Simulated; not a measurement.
**Sensitivity of the gradients in NaLi3H8N4 to the input**

This input was run with an electronic-structure code:

```yaml
crystal:
  lattice:
    - [-2.558421, 2.558421, 5.847066]
    - [2.558421, -2.558421, 5.847066]
    - [2.558421, 2.558421, -5.847066]
  atoms:
    - { symbol: Na, position: [0.25, 0.75, 0.5] }
    - { symbol: Li, position: [0.0, 0.0, 0.0] }
    - { symbol: Li, position: [0.010181, 0.510181, 0.5] }
    - { symbol: Li, position: [0.489819, 0.989819, 0.5] }
    - { symbol: H, position: [0.521011, 0.775852, 0.08072] }
    - { symbol: H, position: [0.224148, 0.304868, 0.745159] }
    - { symbol: H, position: [0.559709, 0.478989, 0.254841] }
    - { symbol: H, position: [0.695132, 0.440291, 0.91928] }
    - { symbol: H, position: [0.410476, 0.059993, 0.134572] }
    - { symbol: H, position: [0.940007, 0.074579, 0.350483] }
    - { symbol: H, position: [0.724096, 0.589524, 0.649517] }
    - { symbol: H, position: [0.925421, 0.275904, 0.865428] }
    - { symbol: "N", position: [0.337659, 0.864262, 0.001864] }
    - { symbol: "N", position: [0.135738, 0.137602, 0.473397] }
    - { symbol: "N", position: [0.664205, 0.662341, 0.526603] }
    - { symbol: "N", position: [0.862398, 0.335795, 0.998136] }
kpoints:
  mp_grid: { grid: [8, 8, 8] }
scf:
  occupations: { method: fermi_dirac, width: 0.02 }
hamiltonian:
  xc: pbe
  pseudopotentials: { kind: paw }
output:
  forces: true
  stress: true
  populations: true
  efg:
    quadrupole_moments_barn: { Na: 0.104, Li: -0.0401, H: 0.00285783, "N": 0.02044 }
    contact_densities: true
  write_density: true
  write_potential: true
  elf: true
  volumetric_format: npy
total_charge: 1
```

It converged. Of its output the block on the nuclei alone is shown, without the SCF iterations, energies, forces and stress (one atom of each set):

```
--- PAW observables at the nuclei: V_zz in 10²¹ V/m², potentials from the cell's mean, atoms counted from 1 ---
  atom   1  Na V_zz =    -1.486018   η = 0.0000   by run symmetry: allowed   C_q = -3.7369 MHz
            electrostatic potential = -973.485012 V   contact ρ = 5904.966058 e/Å³
  atom   2  Li V_zz =    +0.157335   η = 0.0000   by run symmetry: allowed   C_q = -0.1526 MHz
            electrostatic potential = -164.471290 V   contact ρ = 94.548560 e/Å³
  atom   3  Li V_zz =    +0.114666   η = 0.9742   by run symmetry: allowed   C_q = -0.1112 MHz
            electrostatic potential = -164.103019 V   contact ρ = 94.517292 e/Å³
  atom   5  H  V_zz =    +3.634187   η = 0.0535   by run symmetry: allowed   C_q = +0.2511 MHz
            electrostatic potential = -34.626505 V   contact ρ = 3.173783 e/Å³
  atom   9  H  V_zz =    +3.590798   η = 0.0616   by run symmetry: allowed   C_q = +0.2481 MHz
            electrostatic potential = -34.668417 V   contact ρ = 3.164038 e/Å³
  atom  13  N  V_zz =    +4.656737   η = 0.4268   by run symmetry: allowed   C_q = +2.3015 MHz
            electrostatic potential = -507.387687 V   contact ρ = 1413.745729 e/Å³
```

(1) Can these gradients be trusted, and how do they compare with a run on standard settings?

Results:

(1) Only as results of these settings. Against the standard input the change is `total_charge`: not typed → 1. A site carries the number of its first atom; V_zz in 10²¹ V/m².

| site | V_zz standard | η standard | V_zz here | η here |
| --- | --- | --- | --- | --- |
| Na | -1.47 | 0.00 | -1.49 | 0.00 |
| Li2 | 0.18 | 0.00 | 0.16 | 0.00 |
| Li3 | -0.11 | 0.99 | 0.11 | 0.97 |
| H5 | 3.69 | 0.10 | 3.63 | 0.05 |
| H9 | 3.66 | 0.11 | 3.59 | 0.06 |
| N | -7.18 | 0.84 | 4.66 | 0.43 |

The largest change of V_zz along a kept axis is on H9, from 3.66 to 3.59. The whole tensor moves most on N, by 4.06 along its most changed direction. In per cent, |V_zz| changes by -2 on H (all sites that start above 2, bar those whose gradient vanishes or changes sign or whose main axis turns by over 40°). On N, Li3 the largest principal value lies along another axis in the second run, so the two V_zz can't be compared directly. The changed cell holds a charge of +1 on a uniform background, so it isn't the neutral crystal. It has an odd number of electrons and no spin polarisation, so the extra carrier is shared by both spins and spread out, where a real one carries spin and can localise. The gap no longer holds the Fermi energy in the changed run, so its gradients also hang on the k-mesh and the smearing. SCF iterations: 6 and 11.

On the reference run: With these PAW files V_zz is typically within 2 to 3 % of all-electron values, but misses above 10 % occur on Li.

Cost: of two timed runs behind this (inputs of 16 atoms), the shorter took 22 s of wall time and the longer 27 s, on one thread of AMD EPYC 9R45 (Zen 5). Launch command: `dft run input.yaml --threads 1 --pin off --max-ram 2560MiB --backend cpu --events-out ev --progress --plain --runs-dir out`. The hosts were shared, so the times are rough. The program was a development build.
